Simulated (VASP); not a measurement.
MgAl2C2:

```
Al Mg C
1.0
     3.37700    0.00000    0.00000
    -1.68850    2.92457    0.00000
     0.00000    0.00000    5.81700
Al Mg C
2 1 2
Direct
  0.66667 0.33333 0.62270
  0.33333 0.66667 0.37730
  0.00000 0.00000 0.00000
  0.66667 0.33333 0.26540
  0.33333 0.66667 0.73460
```

* Program: VASP 6.6.1
* Task: relaxation of cell and atoms
* Functional: PBEsol
* Dispersion: D3
* Potentials or basis: VASP PAW PBE potentials, release 64 (Al, Mg, C)
* Cutoff: 600 eV
* k mesh: 7 × 7 × 4
* Occupations: fermi-dirac, width 0.05 eV
* Spin: no spin polarisation

At the start: pressure -2.2 GPa; volume 11.49 Å³/atom.

**Question.** Where does the relaxation end?

**Answer.** Over 10 steps the energy falls by 98.8 meV/atom and the volume is 11.15 Å³/atom (-2.9 %); space group P-3m1 (No. 164, to 0.05 Å).

Step by step:
```tsv
step	energy change (eV)	largest force (eV/Å)	pressure (GPa)	volume (Å³)
1	0.0000	3.0090	-2.17	57.45
2	-0.4854	0.2718	-0.30	56.17
3	-0.4857	0.2981	-0.21	56.14
4	-0.4924	0.1260	-0.27	56.00
5	-0.4939	0.0042	-0.28	55.91
6	-0.4939	0.0057	-0.28	55.90
7	-0.4942	0.0039	0.17	55.71
8	-0.4942	0.0033	0.13	55.72
9	-0.4942	0.0050	-0.06	55.77
10	-0.4942	0.0022	0.00	55.76
```

Final structure:
```cif
data_structure
_symmetry_space_group_name_H-M 'P 1'
_symmetry_Int_Tables_number 1
_cell_length_a 3.3591
_cell_length_b 3.3591
_cell_length_c 5.7058
_cell_angle_alpha 90.000
_cell_angle_beta 90.000
_cell_angle_gamma 120.000
_cell_volume 55.76
loop_
_atom_site_label
_atom_site_type_symbol
_atom_site_fract_x
_atom_site_fract_y
_atom_site_fract_z
_atom_site_occupancy
Al1 Al 0.66667 0.33333 0.64989 1
Al2 Al 0.33333 0.66667 0.35011 1
Mg1 Mg 0.00000 0.00000 0.00000 1
C1 C 0.66667 0.33333 0.26792 1
C2 C 0.33333 0.66667 0.73208 1
```

Caveat: the PAW data sets were made with another functional, which shifts forces and pressure a little.

Time and hardware: the PBEsol+D3 cell relaxation behind this (5 atoms in its input) took 88 s on one MPI rank of Intel Xeon Platinum 8488C (Sapphire Rapids). Launch command: `mpirun -np 1 vasp_std > vasp.out`. The host was shared, so the time is rough.
